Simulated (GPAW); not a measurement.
Write an ASE script for GPAW 26.7.0 that does the following.

| Item | Value |
| --- | --- |
| Task | relaxation of cell and atoms |
| Functional | PBEsol |
| Potentials or basis | PAW data sets generated in the run's folder for this functional |
| Cutoff | 800 eV |
| Basis | pw |
| k mesh | 7 × 7 × 7 |
| Occupations | fermi-dirac, width 0.05 eV |
| Spin | no spin polarisation |
| Target pressure | 2 GPa |
| Maxiter | 150 |
| Optimizer | BFGS |
| Fmax | 0.02 eV/Å |
| Max steps | 60 |
| Target pressure | 2 GPa |
| Convergence | density=1e-05 forces=0.0001 |

NaAlO3:

```
CELL_PARAMETERS angstrom
3.75438 0.00000 0.00000
0.00000 3.75438 0.00000
0.00000 0.00000 3.75438
ATOMIC_POSITIONS crystal
Al 0.50000 0.50000 0.50000
Na 0.00000 0.00000 0.00000
O 0.00000 0.50000 0.50000
O 0.50000 0.00000 0.50000
O 0.50000 0.50000 0.00000
```

The cell comes from a database or a generator and needn't be the stable form of this composition.

One way to write it, as run:

run.py

```python
from ase import Atoms
from ase.filters import FrechetCellFilter
from ase.io import write
from ase.optimize import BFGS
from ase.units import GPa
from gpaw import GPAW, PW, setup_paths

setup_paths.insert(0, '.')

atoms = Atoms(['Al', 'Na', 'O', 'O', 'O'],
              cell=[[3.75438, 0.0, 0.0],
                    [0.0, 3.75438, 0.0],
                    [0.0, 0.0, 3.75438]],
              scaled_positions=[[0.5, 0.5, 0.5],
                                [0.0, 0.0, 0.0],
                                [0.0, 0.5, 0.5],
                                [0.5, 0.0, 0.5],
                                [0.5, 0.5, 0.0]],
              pbc=True)

calc = GPAW(mode=PW(800),
            xc='PBEsol',
            kpts={'size': (7, 7, 7), 'gamma': True},
            occupations={'name': 'fermi-dirac', 'width': 0.05},
            nbands=27,
            convergence={'density': 1e-05, 'forces': 0.0001},
            maxiter=150,
            txt='gpaw.txt')
atoms.calc = calc
opt = BFGS(FrechetCellFilter(atoms, scalar_pressure=2 * GPa), trajectory='relax.traj', logfile='-')
done = opt.run(fmax=0.02, steps=60)
calc.write('gs.gpw')
write('result.traj', atoms)
print('Converged:', done)
print('Cell:', atoms.cell.cellpar().round(4))
print('Volume:', round(atoms.get_volume(), 4))
print(atoms.get_scaled_positions().round(5))
```

Potentials or basis: PAW data sets generated in the run's folder for this functional, pw.

Launch:

```console
$ gpaw-setup -f PBEsol Al Na O
$ OMP_NUM_THREADS=1 python run.py
```

It gave:

```yaml
Relaxed_volume: 10.11 Å³/atom
Relaxed_cell: a = 3.698 Å, b = 3.698 Å, c = 3.698 Å, α = 90.00°, β = 90.00°, γ = 90.00°
Space_group_after_relaxing_to_0.05_Å: Pm-3m (No. 221)
Energy_change_on_relaxing_the_enthalpy_is_what_falls: -3.3 meV/atom
Ionic_steps: 4
Pressure_after_relaxing: 2.0 GPa
Band_gap_on_the_k_mesh: none (metal or under the smearing width)
```

Caveat: the real-space grid changes only in steps as the cell moves.

Run time: 79 s on 1 thread of Arm Neoverse V1, with other jobs on the host, peak memory 0.26 GiB.
